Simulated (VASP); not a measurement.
# HfS₂: energy and pressure at two fixed cells, by functional and dispersion

HfS₂, P1 (no. 1), 3 atoms in the cell.

The cell is changed on purpose: last atom moved by 0.05 Å along a1+a2+a3.

| Functional | Dispersion | Energy of the cell in POSCAR.step1 less that of the cell in POSCAR.step2 (eV/atom) | Pressure on the cell in POSCAR.step2 (GPa) | Gap of the cell in POSCAR.step2 on the mesh (eV) |
|---|---|---|---|---|
| PBE, DFTD4_XC = pbe | D4 | 0.0028 | 0.7 | 1.31 |
| PBE, DFTD4_XC = pbesol | D4 | -0.0010 | 1.6 | 1.31 |
| PBE, DFTD4_XC = revpbe | D4 | 0.0113 | -1.3 | 1.31 |
| PBE, DFTD4_XC = blyp | D4 | 0.0112 | -1.3 | 1.31 |
| PBE, DFTD4_XC = r2scan | D4 | -0.0026 | 2.0 | 1.31 |
| PBE, DFTD4_XC = hse06 | D4 | 0.0019 | 0.9 | 1.31 |
| PBE, VDW_S9 = 0.0 | D4 | 0.0036 | 0.5 | 1.31 |
| PBE, VDW_S9 = 0.3 | D4 | 0.0034 | 0.6 | 1.31 |
| PBE, VDW_S9 = 0.6 | D4 | 0.0031 | 0.7 | 1.31 |
| PBE, VDW_S9 = 1.0 | D4 | 0.0028 | 0.7 | 1.31 |
| r2SCAN+rVV10, BPARAM = 6.3 | in the functional | 0.0082 | -0.5 | 1.59 |
| r2SCAN+rVV10, BPARAM = 9.0 | in the functional | 0.0052 | 0.2 | 1.61 |
| r2SCAN+rVV10, BPARAM = 11.95 | in the functional | 0.0036 | 0.6 | 1.62 |
| r2SCAN+rVV10, BPARAM = 15.7 | in the functional | 0.0026 | 0.8 | 1.62 |
| r2SCAN+rVV10, BPARAM = 20.0 | in the functional | 0.0020 | 1.0 | 1.63 |

Limits: Spin-orbit coupling is left out, and with elements this heavy it changes the gap.

## Input of the first row

INCAR:
```
ALGO = Normal
DFTD4_XC = pbe
EDIFF = 1E-7
ENCUT = 520
GGA = PE
GGA_COMPAT = F
ISIF = 2
ISMEAR = 0
IVDW = 13
KPAR = 4
LASPH = T
LCHARG = F
LREAL = F
LWAVE = F
NBANDS = 18
NELM = 150
PREC = Accurate
SIGMA = 0.02
```

KPOINTS:
```
k-points
0
Gamma
  6 6 3
```

POSCAR.step1:
```
HfS2
1.0
    3.6757028028      0.0000000000      0.0000000000
   -1.8378514014      3.1832520039      0.0000000000
    0.0000000000      0.0000000000      6.1155224335
Hf S
1 2
Direct
    0.0000000000      0.0000000000      0.0000000000
    0.3333333300      0.6666666700      0.2360479500
    0.6737436100      0.3404102800      0.7710289900
```

POSCAR.step2:
```
HfS2
1.0
    3.6396641800      0.0000000000      0.0000000000
   -1.8198320900      3.1520416411      0.0000000000
    0.0000000000      0.0000000000      6.0555624700
Hf S
1 2
Direct
    0.0000000000      0.0000000000      0.0000000000
    0.3333333300      0.6666666700      0.2360479500
    0.6737436100      0.3404102800      0.7710289900
```

Commands (each step's output is kept before the next begins):
```
cat potpaw_PBE.64/Hf_pv/POTCAR potpaw_PBE.64/S/POTCAR > POTCAR
cp POSCAR.step1 POSCAR
mpirun -np 4 vasp_std > vasp.out
rm WAVECAR CHG
cp POSCAR.step2 POSCAR
mpirun -np 4 vasp_std > vasp.out
```

Changes of the last row against the first:
```
(all steps)
- GGA = PE
- IVDW = 13
- DFTD4_XC = pbe
+ METAGGA = R2SCAN
+ LUSE_VDW = True
+ BPARAM = 20.0
+ LMIXTAU = True
```

VASP 6.6.1 took 39 s on 4 cores (Intel Xeon Platinum 8488C (Sapphire Rapids)), a shared host.
